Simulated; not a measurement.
TiAu under changes of volume

One of the cells (17.588 Å³/atom); the others are scaled copies at fixed shape and fractional positions:

```xyz
2
Lattice="2.9865 0.0000 0.0000 -1.4932 2.5864 0.0000 0.0000 0.0000 4.5540" Properties=species:S:1:pos:R:3 pbc="T T T"
Au    0.0000    1.7242    2.2770
Ti    0.0000    0.0000    0.0000
```

Measurements of this composition are mostly on another form, of space group No. 51.

* Program: an electronic-structure code
* Functional: r2SCAN
* Potentials or basis: built-in PAW
* Cutoff: 500 eV (not typed: the program's choice for these potentials)
* k mesh: 10 × 10 × 6
* Occupations: fermi-dirac, width 0.05 eV
* Spin: no spin polarisation

| volume (Å³/atom) | energy over the lowest point (meV/atom) | pressure (GPa) |
| --- | --- | --- |
| 16.533 | ? | ? |
| 16.884 | 0.94 | 2.0 |
| 17.236 | 0.00 | -0.9 |
| 17.588 | 5.07 | -3.5 |
| 17.940 | 15.51 | -5.8 |
| 18.291 | 30.70 | -7.9 |
| 18.643 | 50.13 | -9.7 |

Problem. What does the run at 16.533 Å³/atom give?

Solution. Energy over the lowest point 8.71 meV/atom; pressure 5.3 GPa.

Worked out: A Birch-Murnaghan fit of order 3 (a polynomial in V^(-2/3)) to the other rows has its minimum at 17.11 Å³/atom with B0 = V·E''(V) = 139 GPa and B' = 4.7 at fixed shape and positions, which overstates the stiffness. It gives 8.65 meV/atom at 16.533 Å³/atom, against the run's 8.71, and -dE/dV = 5.2 GPa, against 5.3.

Energies are extrapolated to zero smearing.

Caveats: the PAW data sets come from PBE, with cores solved anew for the run's functional, which leaves a small shift of forces and pressure.

Timing: 7 timed runs behind this (r2SCAN single point; inputs of 2 atoms) took 7.1 to 9.2 s of wall time each (median 7.4 s), on 2 threads of Arm Neoverse N1. Launch command: `dft run input.yaml --threads 2 --pin off --max-ram 5632MiB --backend cpu --events-out ev --progress --plain --runs-dir out`. The hosts were shared, and the program was a development build.
